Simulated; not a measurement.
**Calculated with an electronic-structure code: Li2SiPbS4, settings compared**

The input file (plane waves):

```yaml
crystal:
  lattice:
    - [-3.218119, 3.218119, 3.851354]
    - [3.218119, -3.218119, 3.851354]
    - [3.218119, 3.218119, -3.851354]
  atoms:
    - { symbol: Li, position: [0.75, 0.25, 0.5] }
    - { symbol: Li, position: [0.25, 0.75, 0.5] }
    - { symbol: Pb, position: [0.5, 0.5, 0.0] }
    - { symbol: Si, position: [0.0, 0.0, 0.0] }
    - { symbol: S, position: [0.34781, 0.34781, 0.38182] }
    - { symbol: S, position: [0.65219, 0.03401, 0.0] }
    - { symbol: S, position: [0.96599, 0.96599, 0.61818] }
    - { symbol: S, position: [0.03401, 0.65219, 0.0] }
  symmetry: { tolerance: 0.0003 }
kpoints:
  mp_grid: { grid: [4, 4, 4], shift: [0, 0, 0] }
magnetization:
  spin_polarized: false
scf:
  occupations: { method: fermi_dirac, width: 0.0111 }
hamiltonian:
  pseudopotentials: { kind: paw }
  xc: pbe
total_charge: -1
basis:
  ecutwfc: 420
output:
  forces: true
  stress: true
  eigenvalues: true
```

Run with:

```bash
dft run input.yaml --threads 1 --pin off --max-ram 2560MiB --backend cpu --events-out ev --progress --plain --runs-dir out
```

Origin of the cell: a database entry, scaled a little.

Output of this run (shortened):

```
Pseudopotentials: kind: paw
Pseudopotential: Li, paw, valence charge 3, recommended cutoff 420 eV (normal), Li.paw
Pseudopotential: Pb, paw, valence charge 14, recommended cutoff 420 eV (normal), Pb.paw
Pseudopotential: Si, paw, valence charge 4, recommended cutoff 420 eV (normal), Si.paw
Pseudopotential: S, paw, valence charge 6, recommended cutoff 420 eV (normal), S.paw
Functional definition: PBE
  exchange = pbe_x(kappa = kappa, mu = beta*pi^2/3)
  correlation = pbe_c(beta = beta)
Crystal: 8 atoms, lattice volume = 159.543 Å³
Basis set: ecut = 420 eV, 3101 PW (Γ), exchange–correlation on 80×80×80 points (8 copies of the dense FFT grid, shifted against one another)
Bands: 33, of which v1, the nominal top of the filled ones, is band 25 counted from 1 (24 counted from 0)
Symmetry: 8 space group operations
[… 10 lines left out …]
Initial density: superposition of atomic densities (neutral atoms scaled as one to the charged cell's electrons: chi_scale 0, normalization atom), corrected by the library's trained network
Functional: x = pbe(κ = 0.804, μ = 0.219515), c = pbe(β = 0.066725)
SCF iter   1: F=—  HF=-16559.875159 eV  Δρ=2.20e-2  dr2=8.02e-1
SCF iter   2: F=—  HF=-16559.581786 eV  Δρ=7.97e-3  dr2=1.24e-1  defer=34
SCF iter   3: F=—  HF=-16559.550999 eV  Δρ=2.45e-3  dr2=9.77e-3  defer=35
SCF iter   4: F=—  HF=-16559.553534 eV  Δρ=3.46e-4  dr2=2.90e-4  defer=22
SCF iter   5: F=—  HF=-16559.553744 eV  Δρ=1.41e-4  dr2=6.95e-5  defer=22
SCF iter   6: F=—  HF=-16559.553701 eV  Δρ=4.77e-5  dr2=4.81e-6  defer=22
SCF iter   7: F=—  HF=-16559.553705 eV  Δρ=9.00e-6  dr2=2.58e-7  defer=22
SCF iter   8: F=-16559.553706 eV  HF=-16559.553706 eV  Δρ=3.03e-6  dr2=1.74e-8
SCF 1 converged in 8 iterations: F = -16559.553706 eV  dr2 = 1.74e-8
SCF converged after 8 iterations
Free energy (F): -16559.553706 eV
Harris-Foulkes:  -16559.553706 eV  (|F-HF|=1.94e-9)
Internal energy: -16559.549584 eV  (E = F + TS)
E sigma→0 (E₀):  -16559.551645 eV
Entropy (-TS):   -0.004121 eV (-0.515 meV/atom)
Fermi energy:    8.124912 eV
--- Per-component energies (eV) ---
  E_band       = -248.746876
  E_kinetic    = 820.186225
  E_local      = -2033.337520  (includes V_loc(G=0)·N_el)
  E_nonlocal   = 424.870355
  E_hartree    = 747.002551
  E_xc         = -699.451647
  E_vxc        = -574.157745  (∫ρ·V_xc dr)
  E_paw        = -13360.770311  (= ΣΔE_a)
  E_vpaw       = -380.311016  (= ΣTr[D̂ρ^β])
  E_aug_tail   = 0.000092  (compensation charges beyond the density's cutoff)
  E_ewald      = -2458.049330
  E_smearing   = -0.004121  (= −TS)
  E_deformation_potential = -12.491095  (in the stress; not in F)
  Σ components = -16559.553706   (vs F -16559.553706, Δ=0.00e0)
--- Forces (eV/Å), atoms counted from 1 ---
  atom   1  Li    -0.000000    -0.000000    -0.000000
  atom   2  Li    -0.000000    -0.000000     0.000000
  atom   3  Pb    -0.000000    -0.000000    -0.000000
  atom   4  Si    -0.000000     0.000000    -0.000000
  atom   5  S      0.216531     0.216531     0.124084
  atom   6  S      0.216531    -0.216531    -0.124084
  atom   7  S     -0.216531    -0.216531     0.124084
  atom   8  S     -0.216531     0.216531    -0.124084
  max |Σ_I F_I| component: 1.94e-16 eV/Å
--- Stress (GPa, compression-positive) ---
        1.985798       0.000000      -0.000000
        0.000000       1.985798       0.000000
       -0.000000       0.000000       2.350538
  P = ⅓ Tr σ = 2.1074 GPa (21.074 kbar)
```

The same input was run again with these changes:

1. `scf.occupations.method` fermi_dirac → gaussian; `scf.occupations.width` 0.0111 → 0.025
2. `scf.eigensolver.kind` default → davidson
3. `kpoints.mp_grid.shift` [0, 0, 0] → [0.5, 0.5, 0.5]; `scf.algorithm` default → density_mixing

| run | end | SCF iterations | P (GPa) | max force component (eV/Å) | moment (μB) | ΔE(σ→0) (meV/atom) |
| --- | --- | --- | --- | --- | --- | --- |
| base | converged | 8 | – | 0.217 | – | 0 |
| 1 | converged | 8 | – | 0.217 | – | 0.02 |
| 2 | converged | 8 | – | 0.217 | – | 0.00 |
| 3 | converged | 8 | – | 0.208 | – | 0.18 |

Energies are compared only where functional, datasets, charge and starting cell are the same.

Caveats of the base run: charged cell with a uniform background, whose pressure depends on convention; no moments, though an odd count or open d shells may carry them; no spin-orbit coupling, though heavy elements are present; the k mesh is coarse if the cell is a metal.

Time of the base run: 7.4 s of wall time on 1 CPU thread(s) of a shared host, from the program's own first density.
